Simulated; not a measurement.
Clean, relaxed (100) surface of GaP, space group P6_3mc (No. 186) (top face towards +c; atoms held fixed, by place in the list: 1, 2, 3, 4, 5, 6):

```xyz
12
Lattice="3.8328 0.0000 0.0000 0.0000 6.3185 0.0000 0.0000 0.0000 24.7450" Properties=species:S:1:pos:R:3 pbc="T T T"
Ga    0.0000    6.3181    8.5000
P     0.0000    3.9558    8.5000
Ga    1.9164    3.1589    9.6064
P     1.9164    0.7965    9.6064
Ga    1.9164    6.3181   11.8193
P     1.9164    3.9558   11.8193
Ga    0.0000    3.1742   12.9072
P     0.0000    0.8047   12.9129
Ga    0.0000    6.3952   15.1915
P     0.0000    3.9892   15.1627
Ga    1.9164    2.8213   15.7498
P     1.9164    0.6732   16.4203
```

Computed with an electronic-structure code, DFT PBEsol, scalar-relativistic, plane waves, PAW. Cutoff 420 eV; k points 7×4×1 on the computed 12-atom cell (Γ-centred); Gaussian smearing, width 0.05 eV; no spin polarisation. A dipole correction removes the field between periodic images along c.

CO is put at the top (P) at (0.50, 0.11) site, one adsorbate per 24.2 Å², and relaxed. E_ads counts from the clean slab and the free adsorbate (spin-polarised where it has unpaired electrons); negative means bound. Heights count from the highest slab atom after relaxation. Bonded neighbours lie within 1.25 times the sum of covalent radii (1.35 for H) and, on that scale, within 12 % of the closest. With the adsorbate the cell is lengthened along c to keep the vacuum.

(1) How strongly does it bind, and where does its anchoring atom end?

(2) How high does its anchoring atom sit over the highest slab atom, and what is the shortest contact with the surface?

(3) The clean slab's gap is 0.46 eV. What is it with the adsorbate?

(4) Does the adsorbate stay in one piece?

Each end is the local minimum or symmetric point that its start leads to. The slab is only 7.7 Å thick, so the energies aren't converged with thickness.

Answers

(1) -0.34 eV; at (0.50, 0.59), 1 bonded neighbour (Ga).

(2) 1.50 Å; C–Ga 2.17 Å.

(3) 0.47 eV.

(4) Yes.

The reference crystal is the wurtzite form of GaP, which isn't its usual structure.

Cost: 3 runs of about 90 core-minutes in all, on Intel Xeon Processor @ 2.70GHz (shared hosts).